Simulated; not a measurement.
# HfS (P-6m2): further runs

The runs below take HfS through single point, with PBE.

Everything below comes from runs of the program. Logs are shortened: lines on timing, memory, paths and dates and some standing lists are left out, and cuts for length are marked.

**1. The crystal as given**

It takes space group P-6m2 (No. 187, hexagonal). Conventional cell: a = 3.385 Å, b = 3.385 Å, c = 3.429 Å, α = 90.00°, β = 90.00°, γ = 120.00°. Hf (site symmetry -6m2) is surrounded by 6 S at 2.60 Å. S (site symmetry -6m2) has 6 Hf at 2.60 Å as nearest neighbours.

The cell comes from a database or a generator and needn't be the stable form of this composition.

**2. Single point, PBE, 16.00 Å³/atom (volume scaled by 0.94)**

Input file input.yaml:

```yaml
crystal:
  lattice:
    - [3.3160909735, 0.0, 0.0]
    - [-1.6580454868, 2.8718190243, 0.0]
    - [0.0, 0.0, 3.3592319099]
  atoms:
    - { symbol: Hf, position: [0.0, 0.0, 0.0] }
    - { symbol: S, position: [0.6666666667, 0.3333333333, 0.5] }
kpoints:
  mp_grid: { grid: [9, 9, 8] }
scf:
  occupations: { method: fermi_dirac, width: 0.05 }
hamiltonian:
  xc: pbe
  pseudopotentials: { kind: all_electron, lapw: { basis_error: 0.0005 } }
output:
  forces: true
  stress: true
  eigenvalues: true
```

Potentials or basis: all-electron LAPW, scalar-relativistic.

On the command line:

```sh
dft run input.yaml --threads 1 --pin off --max-ram 3072MiB --backend cpu --events-out ev --progress --plain --runs-dir out
```

The program printed:

```text
Warning: RAYON_NUM_THREADS=1 ignored (pool sized by the plan → 1); use --threads N
LAPW: plane waves up to 8.501 Å⁻¹, error target 5.0e-4 eV per atom; small_component_spin mean_spin; S in spheres of 1.085 Å, 14 of its electrons in bands, Dirac shells []; Hf in spheres of 1.462 Å, 42 of its electrons in bands, Dirac shells [] (how accurate: hamiltonian.pseudopotentials.lapw.basis_error, Limitations)
Engine: dft, x86_64-unknown-linux-gnu
Pseudopotentials: kind: all_electron
Pseudopotential: Hf, LAPW, valence charge 42, lapw/all_electron/scalar/gaussian/Hf, Koelling and Harmon's equation, gaussian nucleus
Pseudopotential: S, LAPW, valence charge 14, lapw/all_electron/scalar/gaussian/S, Koelling and Harmon's equation, gaussian nucleus
Functional definition: PBE
  parameter kappa = 0.804
  parameter beta = 0.06672455060314922
  exchange = pbe_x(kappa = kappa, mu = beta*pi^2/3)
  correlation = pbe_c(beta = beta)
Crystal: 2 atoms, lattice volume = 31.991 Å³
Basis set: ecut = 275.36517356002895 eV, 339 PW (Γ), exchange–correlation at level 2
Bands: 34, of which v1, the nominal top of the filled ones, is band 28 counted from 1 (27 counted from 0)
Symmetry: 12 space group operations
Space group: P-6m2 (ITA 187), of the structure as read, at distance tolerance 3.2e-5 Å
k-points: 60 of 648 (time reversal used)
Non-local potential: Hf, projectors of the file, none
Non-local potential: S, projectors of the file, none
Initial density: superposition of atomic densities (chi_scale 0.1, normalization cell, long waves kept (reshape's long-wave potential 0.00 eV rms))
Initial wavefunctions: plane waves of lowest kinetic energy (no species holds an atomic orbital)
Functional: x = pbe(κ = 0.804, μ = 0.2195149727645171), c = pbe(β = 0.06672455060314922)
iter 1 solved again at ethr=5.12e-4 eV; its pass at ethr=1.00e-1 eV (dr2=2.86e-1 eV) is discarded
SCF iter   1: F=—  HF=-421115.913410 eV  |F-HF|=—  |Δ(HF+E_count)|=         —  Δρ=2.89e-2  dr2=2.87e-1  ethr=5.12e-4  ⟨swp⟩=2.7  Hψ=12673  notcnv=0
preconditioner: auto → Kerker (q_TF=auto, 2.995 Å⁻¹)  [metal: Δε(μ)=0.029 eV  Ē_g=18.316 eV  σ=0.050 eV  W_gap=0.14  n_scr=20 (ndim 8)  ℏωp=36.0 eV  f_vac=0.000  D(μ)=0.12/eV (n_scr^D=0)]
SCF iter   2: F=—  HF=-421115.823432 eV  |F-HF|=—  |Δ(HF+E_count)|=   9.00e-2  Δρ=1.68e-2  dr2=9.50e-2  ethr=5.12e-4  ⟨swp⟩=2.0  Hψ=6262  notcnv=0
SCF iter   3: F=—  HF=-421115.815763 eV  |F-HF|=—  |Δ(HF+E_count)|=   7.67e-3  Δρ=1.22e-2  dr2=5.45e-2  ethr=1.70e-4  ⟨swp⟩=2.0  Hψ=5741  notcnv=0
SCF iter   4: F=—  HF=-421115.806817 eV  |F-HF|=—  |Δ(HF+E_count)|=   8.95e-3  Δρ=5.87e-3  dr2=1.41e-2  ethr=9.74e-5  ⟨swp⟩=2.0  Hψ=5825  notcnv=0
iter 5 solved again at ethr=1.07e-6 eV; its pass at ethr=2.52e-5 eV (dr2=6.01e-4 eV) is discarded
SCF iter   5: F=—  HF=-421115.806670 eV  |F-HF|=—  |Δ(HF+E_count)|=         —  Δρ=1.37e-3  dr2=6.00e-4  ethr=1.07e-6  ⟨swp⟩=2.0  Hψ=10230  notcnv=0
the basis was enlarged: its passes take 6.7 MiB over the memory plan, 1 of 1 planned eigensolver slots
SCF iter   6: F=—  HF=-421115.806751 eV  |F-HF|=—  |Δ(HF+E_count)|=   8.02e-5  Δρ=4.62e-4  dr2=5.98e-5  ethr=1.07e-6  ⟨swp⟩=2.8  Hψ=5987  notcnv=0
SCF iter   7: F=—  HF=-421115.806764 eV  |F-HF|=—  |Δ(HF+E_count)|=   1.32e-5  Δρ=1.69e-4  dr2=8.46e-6  ethr=1.07e-7  ⟨swp⟩=2.8  Hψ=5982  notcnv=0
SCF iter   8: F=—  HF=-421115.806766 eV  |F-HF|=—  |Δ(HF+E_count)|=   1.85e-6  Δρ=3.08e-5  dr2=3.17e-7  ethr=1.51e-8  ⟨swp⟩=3.0  Hψ=6183  notcnv=0
SCF iter   9: F=-421115.806766 eV  HF=-421115.806766 eV  |F-HF|=1.11e-9  |Δ(HF+E_count)|=   1.09e-8  Δρ=1.14e-5  dr2=4.64e-8  ethr=5.65e-10  ⟨swp⟩=2.1  Hψ=5918  notcnv=0
SCF 1 converged in 9 iterations: F = -421115.806766 eV  dr2 = 4.64e-8
SCF converged after 9 iterations
Free energy (F): -421115.806766 eV
Harris-Foulkes:  -421115.806766 eV  (|F-HF|=1.11e-9)
Internal energy: -421115.805789 eV  (E = F + TS)
E sigma→0 (E₀):  -421115.806278 eV
Entropy (-TS):   -0.000976 eV (-0.488 meV/atom)
Fermi energy:    20.641196 eV
--- Per-component energies (eV) ---
  E_band       = -4984.566025
  E_kinetic    = 467398.400691
  E_xc         = -9117.805750
  E_electrostatic = -879396.400731  (all electrons and nuclei)
  E_smearing   = -0.000976  (= −TS)
  E_closure    = 0.000000  (closes the sum)
  E_atoms      = -421101.503471  (free atoms, spherical and without spin; not in F)
  Σ components = -421115.806766   (vs F -421115.806766, Δ=0.00e0)
  Basis errors (estimates in eV, not in F): energy 1.8e-4 per atom: plane waves 1.6e-4 (8.4e-5 summed), levels above the bands 1.7e-66, relativity 2.5e-8, radial functions 2.3e-5, core shells 1.3e-8; eigenvalues (radial functions only) 7.3e-7; not estimated: angular momenta, meshes, grids; target (lapw.basis_error) 5.0e-4; muffin-tin radii S 1.085 Å, Hf 1.462 Å
--- Forces (eV/Å), atoms counted from 1 ---
  atom   1  Hf     0.00000000     0.00000000     0.00000000
  atom   2  S      0.00000000    -0.00000000     0.00000000
  max |Σ_I F_I| component: 6.48e-17 eV/Å
--- Stress (GPa, compression-positive) ---
       12.874580      -0.000000      -0.000000
       -0.000000      12.874580      -0.000000
       -0.000000      -0.000000      15.255031
  P = ⅓ Tr σ = 13.6681 GPa (136.681 kbar)
--- Band table (eV; the first three rows and the last of 60) ---
  k-point 0: bands = ["-353.3019", "-353.2825", "-353.2825", "-186.6562", "-181.1640", "-181.1640", "-181.1508", "-181.1381", "-181.1381", "-131.4347", "-131.4209", "-131.4209", "-41.7270", "-10.5160", "-10.2417", "-10.2417", "3.9682", "8.3102", "8.3133", "8.3133", "8.3148", "8.3148", "8.3462", "8.4004", "16.5316", "16.5316", "16.8872", "17.3208", "22.7083", "23.4301", "23.4301", "23.8722", "23.8722", "28.5766"]
  k-point 1: bands = ["-353.3019", "-353.2825", "-353.2825", "-186.6562", "-181.1640", "-181.1640", "-181.1508", "-181.1381", "-181.1381", "-131.4347", "-131.4209", "-131.4209", "-41.7253", "-10.5721", "-10.2372", "-10.2372", "4.1838", "8.3053", "8.3095", "8.3095", "8.3194", "8.3194", "8.3460", "8.4004", "15.3343", "16.6160", "16.6160", "18.7070", "22.1190", "22.1190", "23.1400", "24.9242", "24.9242", "28.8023"]
  k-point 2: bands = ["-353.3019", "-353.2825", "-353.2825", "-186.6562", "-181.1640", "-181.1640", "-181.1508", "-181.1381", "-181.1381", "-131.4347", "-131.4209", "-131.4209", "-41.7214", "-10.7043", "-10.2264", "-10.2264", "4.7562", "8.2960", "8.3021", "8.3021", "8.3290", "8.3290", "8.3440", "8.4005", "13.5667", "16.8137", "16.8137", "20.3367", "21.0525", "21.0525", "24.0688", "24.4912", "24.4912", "30.0757"]
  k-point 59: bands = ["-353.3019", "-353.2825", "-353.2825", "-186.6562", "-181.1640", "-181.1640", "-181.1508", "-181.1381", "-181.1381", "-131.4347", "-131.4210", "-131.4210", "-41.6894", "-10.7303", "-10.5467", "-10.4996", "5.9429", "8.3186", "8.3200", "8.3274", "8.3278", "8.3476", "8.3822", "8.4185", "13.0126", "13.9232", "15.5006", "20.3503", "23.4143", "25.0222", "25.2567", "26.8433", "26.9905", "27.8375"]
```

Wall time 54 s (1 thread of Intel Xeon at 2.50GHz (Skylake/Cascade Lake), shared host); peak memory 0.4 GiB.

What came out:

* Free energy: -421115.8068 eV
* Pressure: 13.7 GPa
* Band gap on the k mesh: none (metal or under the smearing width)

**3. Single point, PBE, 16.34 Å³/atom (volume scaled by 0.96)**

input.yaml: that of step 2 with these lines changed.

```diff
@@ -2,5 +2,5 @@
   lattice:
-    - [3.3160909735, 0.0, 0.0]
-    - [-1.6580454868, 2.8718190243, 0.0]
-    - [0.0, 0.0, 3.3592319099]
+    - [3.3394444963, 0.0, 0.0]
+    - [-1.6697222482, 2.8920437683, 0.0]
+    - [0.0, 0.0, 3.3828892521]
   atoms:
```

Potentials or basis: all-electron LAPW, scalar-relativistic.

On the command line:

```sh
dft run input.yaml --threads 1 --pin off --max-ram 3072MiB --backend cpu --events-out ev --progress --plain --runs-dir out
```

Wall time 47 s (1 thread of Intel Xeon at 2.50GHz (Skylake/Cascade Lake), shared host); peak memory 0.4 GiB.

Results (log left out):

```yaml
Free_energy: -421115.8558 eV
Pressure: 9.5 GPa
Band_gap_on_the_k_mesh: none (metal or under the smearing width)
```

**4. Single point, PBE, 16.68 Å³/atom (volume scaled by 0.98)**

input.yaml: that of step 3 with these lines changed.

```diff
@@ -2,5 +2,5 @@
   lattice:
-    - [3.3394444963, 0.0, 0.0]
-    - [-1.6697222482, 2.8920437683, 0.0]
-    - [0.0, 0.0, 3.3828892521]
+    - [3.3624758758, 0.0, 0.0]
+    - [-1.6812379379, 2.911989528, 0.0]
+    - [0.0, 0.0, 3.4062202601]
   atoms:
```

On the command line:

```sh
dft run input.yaml --threads 1 --pin off --max-ram 3072MiB --backend cpu --events-out ev --progress --plain --runs-dir out
```

It took 53 s on 1 thread of Intel Xeon at 2.50GHz (Skylake/Cascade Lake), shared host; peak memory 0.4 GiB.

It converged, with:

```yaml
Free_energy: -421115.8879 eV
Pressure: 5.7 GPa
Band_gap_on_the_k_mesh: none (metal or under the smearing width)
```

**5. Single point, PBE, 17.02 Å³/atom**

input.yaml: that of step 4 with these lines changed.

```diff
@@ -2,5 +2,5 @@
   lattice:
-    - [3.3624758758, 0.0, 0.0]
-    - [-1.6812379379, 2.911989528, 0.0]
-    - [0.0, 0.0, 3.4062202601]
+    - [3.3851959966, 0.0, 0.0]
+    - [-1.6925979983, 2.9316657298, 0.0]
+    - [0.0, 0.0, 3.42923596]
   atoms:
```

On the command line:

```sh
dft run input.yaml --threads 1 --pin off --max-ram 3072MiB --backend cpu --events-out ev --progress --plain --runs-dir out
```

It took 55 s on 1 thread of Intel Xeon at 2.50GHz (Skylake/Cascade Lake), shared host; peak memory 0.39 GiB.

Results (log left out):

| Item | Value |
| --- | --- |
| Free energy | -421115.9047 eV |
| Pressure | 2.3 GPa |
| Band gap on the k mesh | none (metal or under the smearing width) |

**6. Single point, PBE, 17.36 Å³/atom (volume scaled by 1.02)**

input.yaml: that of step 5 with these lines changed.

```diff
@@ -2,5 +2,5 @@
   lattice:
-    - [3.3851959966, 0.0, 0.0]
-    - [-1.6925979983, 2.9316657298, 0.0]
-    - [0.0, 0.0, 3.42923596]
+    - [3.4076151665, 0.0, 0.0]
+    - [-1.7038075832, 2.9510813005, 0.0]
+    - [0.0, 0.0, 3.4519467938]
   atoms:
```

Potentials or basis: all-electron LAPW, scalar-relativistic.

On the command line:

```sh
dft run input.yaml --threads 1 --pin off --max-ram 3072MiB --backend cpu --events-out ev --progress --plain --runs-dir out
```

Wall time 53 s (1 thread of Intel Xeon at 2.50GHz (Skylake/Cascade Lake), shared host); peak memory 0.38 GiB.

Results (log left out):

```yaml
Free_energy: -421115.9080 eV
Pressure: -0.7 GPa
Band_gap_on_the_k_mesh: none (metal or under the smearing width)
```

**7. Single point, PBE, 17.70 Å³/atom (volume scaled by 1.04)**

input.yaml: that of step 6 with these lines changed.

```diff
@@ -2,5 +2,5 @@
   lattice:
-    - [3.4076151665, 0.0, 0.0]
-    - [-1.7038075832, 2.9510813005, 0.0]
-    - [0.0, 0.0, 3.4519467938]
+    - [3.4297431577, 0.0, 0.0]
+    - [-1.7148715789, 2.970244703, 0.0]
+    - [0.0, 0.0, 3.4743626608]
   atoms:
```

On the command line:

```sh
dft run input.yaml --threads 1 --pin off --max-ram 3072MiB --backend cpu --events-out ev --progress --plain --runs-dir out
```

Wall time 52 s (1 thread of Intel Xeon at 2.50GHz (Skylake/Cascade Lake), shared host); peak memory 0.38 GiB.

The run converged. Its results:

```yaml
Free_energy: -421115.8989 eV
Pressure: -3.5 GPa
Band_gap_on_the_k_mesh: none (metal or under the smearing width)
```

**8. Single point, PBE, 18.04 Å³/atom (volume scaled by 1.06)**

input.yaml: that of step 7 with these lines changed.

```diff
@@ -2,5 +2,5 @@
   lattice:
-    - [3.4297431577, 0.0, 0.0]
-    - [-1.7148715789, 2.970244703, 0.0]
-    - [0.0, 0.0, 3.4743626608]
+    - [3.4515892445, 0.0, 0.0]
+    - [-1.7257946223, 2.9891639692, 0.0]
+    - [0.0, 0.0, 3.4964929559]
   atoms:
```

On the command line:

```sh
dft run input.yaml --threads 1 --pin off --max-ram 3072MiB --backend cpu --events-out ev --progress --plain --runs-dir out
```

Run time: 55 s. Hardware: 1 thread of Intel Xeon at 2.50GHz (Skylake/Cascade Lake), shared host; peak memory 0.38 GiB.

It converged, with:

```
Free energy            : -421115.8787 eV
Pressure               : -6.0 GPa
Band gap on the k mesh : none (metal or under the smearing width)
```

**9. For comparison**

An earlier run on the cell as given: functional PBE; potentials or basis all-electron LAPW, scalar-relativistic; cutoff 241 eV (chosen from the basis error); basis error allowed 0.001 eV/atom; k mesh 9 × 9 × 8; occupations fermi-dirac, width 0.05 eV; no spin polarisation.

* Pressure: 2.3 GPa
* Band gap on the k mesh: none (metal or under the smearing width)
